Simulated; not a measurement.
## HfN, space group Fm-3m: a point defect in a supercell, step by step

Program: an electronic-structure code, Python API.

Notebook, run cell by cell (the value of a cell's last expression is shown):

**Cell 1**
```python
import warnings

import dft as az
import numpy as np
from pymatgen.core import Lattice, Structure
from pymatgen.io.ase import AseAtomsAdaptor
```

**Cell 2**
```python
warnings.simplefilter('ignore', az.DeckWarning)
```

**Cell 3**
```python
pmg_structure = Structure(
    Lattice([[0.0, 2.256, 2.256], [2.256, 0.0, 2.256], [2.256, 2.256, 0.0]]),
    ['Hf', 'N'],
    [
        [0.0, 0.0, 0.0],
        [0.5, 0.5, 0.5],
    ],
)
hfn = az.Crystal.from_ase(AseAtomsAdaptor.get_atoms(pmg_structure))
host = hfn.supercell(2, 2, 2)
defective = host.substitution('As', at=[0.5, 0.5, 0.5], replaces='N')

def settled(structure):
    return (
        structure.calculation()
        .occupations(az.OccupationsMethod.COLD)
        .functional('PBE')
        .pseudopotentials('paw')
        .kpoints(3)
        .band_table()
    )
```

**Cell 4**
```python
perfect = settled(host).run().report
base = (
    settled(defective)
    .relax(force_tolerance=0.03, max_steps=40)
)
result = base.run()
report = result.report
```

**Cell 5**
```python
type(result).__name__, type(report).__name__
```
Output:
```text
('RunOutcome', 'dict')
```

**Cell 6**
```python
report['kpoints_frac'][:4]
```
Output:
```text
[[0.0, 0.0, 0.0], [0.0, 0.0, 0.3333333333333333], [0.0, 0.3333333333333333, 0.3333333333333333],
 [0.0, 0.3333333333333333, -0.33333333333333337]]
```

**Cell 7**
```python
sorted(key for key in report if key.endswith('_ev'))
```
Output:
```text
['eigenvalues_ev', 'energy_sigma0_ev', 'entropy_ts_ev', 'fermi_energy_ev', 'free_energy_ev',
 'gap_by_band_count_ev', 'harris_foulkes_ev', 'internal_energy_ev', 'lagrangian_above_aufbau_ev',
 'lagrangian_ev', 'lagrangian_sigma0_ev', 'loop_eigenvalues_ev', 'loop_fermi_energy_ev',
 'occupations_fermi_energy_ev', 'residual_norms_ev']
```

**Cell 8**
```python
n_host, n_defect = len(perfect['lattice']['sites']), len(report['lattice']['sites'])
print(f'perfect cell: {n_host} atoms, F = {perfect["free_energy_ev"]:.4f} eV')
print(f'defect cell:  {n_defect} atoms, F = {report["free_energy_ev"]:.4f} eV')
# chemical potentials are still to be added to this difference
print(f'difference {report["free_energy_ev"] - perfect["free_energy_ev"]:.4f} eV (no chemical potentials)')
```
Output:
```text
perfect cell: 16 atoms, F = -128869.7201 eV
defect cell:  16 atoms, F = -133335.4118 eV
difference -4465.6917 eV (no chemical potentials)
```

**Cell 9**
```python
start = np.array([site.position for site in defective.resolved().sites])
step = np.array([site.position_frac for site in result.lattice.sites]) - start
moved = np.linalg.norm((step - np.round(step)) @ result.lattice.cell_ang, axis=1)
print('relaxation by atom (A):', ' '.join(f'{site.symbol}:{d:.3f}' for site, d in zip(result.lattice.sites, moved)))
```
Output:
```text
relaxation by atom (A): Hf:0.000 As:0.000 Hf:0.154 N:0.000 Hf:0.154 N:0.000 Hf:0.154 N:0.000 Hf:0.154 N:0.000 Hf:0.154 N:0.000 Hf:0.154 N:0.000 Hf:0.000 N:0.000
```

**Cell 10**
```python
for site in result.lattice.sites:
    print(f'{site.symbol:2s}', ' '.join(f'{v:8.4f}' for v in site.position_ang))
```
Output:
```text
Hf  -0.0000   0.0000  -0.0000
As   2.2560   2.2560   2.2560
Hf   2.2560   2.2560  -0.1536
N    4.5120   4.5120   2.2560
Hf   2.2560  -0.1536   2.2560
N    4.5120   2.2560   4.5120
Hf   4.6656   2.2560   2.2560
N    6.7680   4.5120   4.5120
Hf  -0.1536   2.2560   2.2560
N    2.2560   4.5120   4.5120
Hf   2.2560   4.6656   2.2560
N    4.5120   6.7680   4.5120
Hf   2.2560   2.2560   4.6656
N    4.5120   4.5120   6.7680
Hf   4.5120   4.5120   4.5120
N    6.7680   6.7680   6.7680
```

Reading the output:
- Total energies depend on the potentials; only differences at equal settings carry meaning. A total without «per atom» is that of the whole cell that was run.
- The run is spin-unpolarised.
- For a metal this k-point mesh is coarse: on a finer one energies can move by several to tens of meV an atom and pressures by half a GPa or more, differences at one mesh by less.
- A gap by band count of zero or less means overlapping bands, a metal.
- The difference holds no chemical potentials.
- Errors of mesh and smearing per atom add up over the supercell, so the energy can be off by tenths of an eV.
- The structure is a deposited one; some such entries were measured under pressure or heat, so a shift against it needn't be the functional's error alone.
- Gaps and levels are Kohn-Sham values on a finite set of k-points, without spin-orbit coupling.
- The supercell is small, so the defect meets its images and the energies aren't those of an isolated defect; a partly filled defect level may also lower its energy by spin or distortion. For a charged cell the difference holds no correction, alignment or term for the electrons' reservoir.
- Wall time of the script: 59 s on 1 thread of AMD EPYC 7B13 (Zen 3), on a shared host, peak memory 0.74 GiB.
